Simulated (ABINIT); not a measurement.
Input of an ABINIT 10.8.3 (patched build) run:

Contents of run.abi:

```
pp_dirpath "./"
pseudos "Se.hgh, K.hgh"

acell 3*1.0 Angstrom
rprim
     0.0000000000     3.8380000000     3.8380000000
     3.8380000000     0.0000000000     3.8380000000
     3.8380000000     3.8380000000     0.0000000000
ntypat 2
znucl 34 19
natom 3
typat 1 2 2
xcart
     0.0000000000     0.0000000000     0.0000000000
    10.8791532995    10.8791532995    10.8791532995
     3.6263844332     3.6263844332     3.6263844332

ecut 598.650497 eV

kptopt 1
ngkpt 4 4 4
nshiftk 1
shiftk 0.0 0.0 0.0

ixc 7

nband 8
occopt 3
tsmear 0.00183747

nstep 100
tolvrs 1.0e-10

iomode 3
prtwf 0
prteig 0
prtebands 0
enunit 1
prtvol 2
prtden 1
prtvha 1
prtvclmb 1
prtpot 1
prtelf 1
```

Potentials or basis: HGH LDA.

Command:

```bash
$ abinit run.abi > log 2>&1
```

Problem. Estimate the band gap on the k mesh.

Solution. 2.00 eV, indirect (least direct gap 2.08 eV).

Caveat: HGH potentials are hard and often keep d shells in the core, so these values are rough. Expect the measured gap to be larger: semilocal functionals such as LDA lack the derivative discontinuity.

The LDA single point behind this (3 atoms in its input) took 5.9 s of wall time on one thread of Arm Neoverse V2. The host was shared, so the time is rough.
